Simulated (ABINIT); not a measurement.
CoIr in ABINIT: the effect of functional

The system is CoIr.

```xyz
2
Lattice="1.3242 0.7645 4.1648 -1.3242 0.7645 4.1648 0.0000 -1.5291 4.1648" Properties=species:S:1:pos:R:3 pbc="T T T"
Ir    0.0000    0.0000    6.2472
Co    0.0000    0.0000    0.0000
```

The cell comes from a database or a generator and needn't be the stable form of this composition.

Alike in all runs:

```yaml
Program: ABINIT 10.8.3 (patched build)
Task: single point
Potentials_or_basis: JTH PAW PBE v2.0
Cutoff: 844 eV
k_mesh: 8 × 8 × 8
Occupations: fermi-dirac, width 0.05 eV
Spin: collinear spin, ferromagnetic start
Starting_moments: "[0.6, 2.0] μB"
```

| functional | pressure (GPa) | moment (μB) |
| --- | --- | --- |
| revPBE | ? | ? |
| PW91 | 6.6 | 1.64 |
| WC | -2.2 | 1.61 |

Question: What does the run with functional revPBE give?

Answer: Pressure 9.7 GPa; moment 1.73 μB.

Caveats: small starting moments can end in a higher magnetic state in this program; the PAW data sets were made with another functional, which shifts forces and pressure a little; the atomic spheres overlap.

Wall times with 2 atoms in the input: WC single point, 7.4 min; PW91 single point, 7.5 min; revPBE single point, 7.8 min. They ran on one thread of Arm Neoverse V2. Launch command: `abinit run.abi > log 2>&1`. This isn't a like-for-like benchmark. The hosts were shared with other jobs.
